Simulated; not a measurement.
CrCl2: settings compared

The command:

```bash
dft run input.yaml --threads 1 --pin off --max-ram 2560MiB --backend cpu --events-out ev --progress --plain --runs-dir out
```

Input:

```yaml
crystal:
  lattice:
    - [6.678611, 0.0, 0.0]
    - [0.0, 6.008833, 0.0]
    - [0.0, 0.0, 3.51028]
  atoms:
    - { symbol: Cr, position: [0.0, 0.0, 0.0] }
    - { symbol: Cr, position: [0.5, 0.5, 0.5] }
    - { symbol: Cl, position: [0.359, 0.27, 0.0] }
    - { symbol: Cl, position: [0.641, 0.73, 0.0] }
    - { symbol: Cl, position: [0.859, 0.23, 0.5] }
    - { symbol: Cl, position: [0.141, 0.77, 0.5] }
  symmetry: { tolerance: 0.0003 }
kpoints:
  mp_grid: { grid: [3, 3, 5], shift: [0, 0, 0] }
magnetization:
  spin_polarized: false
scf:
  occupations: { method: fermi_dirac }
hamiltonian:
  pseudopotentials: { kind: paw }
  xc: r2scan
basis:
  ecutwfc: 500
output:
  forces: true
  stress: true
  eigenvalues: true
```

Origin of the cell: a database entry, scaled a little.

The smearing width isn't typed, so it takes its default of 0.1 eV.

Output of this run (shortened):

```
Pseudopotentials: kind: paw
Pseudopotential: Cr, paw, valence charge 14, recommended cutoff 500 eV (meta_gga), Cr.paw
Pseudopotential: Cl, paw, valence charge 7, recommended cutoff 500 eV (meta_gga), Cl.paw
Functional definition: r2SCAN
  exchange = r2scan_x(k0 = k0, k1 = k1, a1 = a1)
  correlation = r2scan_c
Crystal: 6 atoms, lattice volume = 140.870 Å³
Basis set: ecut = 500 eV, 3589 PW (Γ), exchange–correlation on 200×180×108 points (64 copies of the dense FFT grid, shifted against one another)
Bands: 34, of which v1, the nominal top of the filled ones, is band 28 counted from 1 (27 counted from 0)
Symmetry: 8 space group operations
Space group: Pnnm (ITA 58), of the structure as read, at distance tolerance 1.6e-3 Å
[… 7 lines left out …]
Initial density: superposition of atomic densities (neutral atoms: chi_scale 0, normalization atom), corrected by the library's trained network
Functional: x = r2scan, c = r2scan; τ floored in thin density (d = 2e-4 eV/Å³)
SCF iter   1: F=—  HF=-11101.519522 eV  Δρ=1.48e-2  dr2=1.34e-1  dr2_τ=1.20e-1
SCF iter   2: F=—  HF=-11101.680151 eV  Δρ=1.28e-2  dr2=9.03e-2  dr2_τ=7.26e-3
SCF iter   3: F=—  HF=-11101.686712 eV  Δρ=1.09e-2  dr2=6.47e-2  dr2_τ=5.36e-3
SCF iter   4: F=—  HF=-11101.681915 eV  Δρ=4.55e-3  dr2=1.23e-2  dr2_τ=1.60e-3
SCF iter   5: F=—  HF=-11101.679935 eV  Δρ=2.17e-3  dr2=2.75e-3  dr2_τ=3.31e-4
[… 2 lines left out …]
SCF iter   8: F=—  HF=-11101.682446 eV  Δρ=4.85e-4  dr2=8.94e-5  dr2_τ=9.50e-6
SCF iter   9: F=—  HF=-11101.682514 eV  Δρ=2.23e-4  dr2=1.89e-5  dr2_τ=2.07e-6
SCF iter  10: F=—  HF=-11101.682530 eV  Δρ=1.37e-4  dr2=8.15e-6  dr2_τ=8.02e-7
SCF iter  11: F=—  HF=-11101.682534 eV  Δρ=2.33e-5  dr2=2.68e-7  dr2_τ=3.09e-8
SCF iter  12: F=-11101.682534 eV  HF=-11101.682534 eV  Δρ=1.04e-5  dr2=5.89e-8  dr2_τ=5.69e-9
SCF 1 converged in 12 iterations: F = -11101.682534 eV  dr2 = 5.89e-8
SCF converged after 12 iterations
Free energy (F): -11101.682534 eV
Harris-Foulkes:  -11101.682534 eV  (|F-HF|=2.48e-8)
Internal energy: -11101.259526 eV  (E = F + TS)
E sigma→0 (E₀):  -11101.471030 eV
Entropy (-TS):   -0.423008 eV (-70.501 meV/atom)
Fermi energy:    5.513179 eV
--- Per-component energies (eV) ---
  E_band       = -776.664937
  E_kinetic    = 1318.445391
  E_local      = -5532.537983  (includes V_loc(G=0)·N_el)
  E_nonlocal   = 279.611502
  E_hartree    = 2254.423585
  E_xc         = -681.771037
  E_vxc        = -923.616686  (∫ρ·V_xc dr)
  E_paw        = -5075.010668  (= ΣΔE_a)
  E_vpaw       = -479.527692  (= ΣTr[D̂ρ^β])
  E_aug_tail   = 0.000588  (compensation charges beyond the density's cutoff)
  E_vtau       = 52.121502  (kinetic-family band-sum trace: ∫τ·v_τ [+ j·A + Jᵃ·Aᵃ] dr)
  E_ewald      = -3663.330622
  E_core_change = -1.090282  (= ΣΔE_core)
  E_smearing   = -0.423008  (= −TS)
  Σ components = -11101.682534   (vs F -11101.682534, Δ=0.00e0)
--- Forces (eV/Å), atoms counted from 1 ---
  atom   1  Cr    -0.000000     0.000000     0.000000
  atom   2  Cr     0.000000     0.000000     0.000000
  atom   3  Cl    -0.107052     0.231654     0.000000
  atom   4  Cl     0.107052    -0.231654     0.000000
  atom   5  Cl    -0.107052    -0.231654     0.000000
  atom   6  Cl     0.107052     0.231654     0.000000
  max |Σ_I F_I| component: 4.16e-17 eV/Å
--- Stress (GPa, compression-positive) ---
       -8.525994       0.000000       0.000000
        0.000000      -7.364335       0.000000
        0.000000       0.000000      -9.592712
  P = ⅓ Tr σ = -8.4943 GPa (-84.943 kbar)
```

The same input was run again with these changes:

1. `scf.algorithm` default → direct_min; `scf.occupations.method` fermi_dirac → gaussian; `scf.occupations.width` default → 0.025
2. `scf.occupations.width` default → 0.005; `basis.ecutwfc` 500 → "22.0 Ry"
3. `scf.n_extra_bands` default → 16
4. `scf.occupations.method` fermi_dirac → gaussian; `scf.occupations.width` default → 0.1

```
 run        end  SCF iterations  P (GPa)  max force component (eV/Å)  moment (μB)  ΔE(σ→0) (meV/atom)
base  converged              12    -8.49                       0.232            –                   0
   1  converged               8    -8.33                       0.211            –               -3.61
   2  converged              15    -8.41                       0.222            –               84.64
   3  converged              12    -8.49                       0.232            –                0.00
   4  converged              14    -8.57                       0.220            –               -2.97
```

Energies are compared only where functional, datasets, charge and starting cell are the same.

Not properties of the system: run 2 (too coarse or loose: `basis.ecutwfc` = "22.0 Ry").

Caveats of the base run: no spin polarisation, so a magnetic state may lie lower; the k mesh is coarse if the cell is a metal.

Run 2: the cutoff lies below the datasets' advice.

Time of the base run: 17 s on 1 thread of Intel(R) Xeon(R) Platinum 8375C CPU @ 2.90GHz (Ice Lake) (shared host), peak memory 0.7 GiB, from the program's own first density.
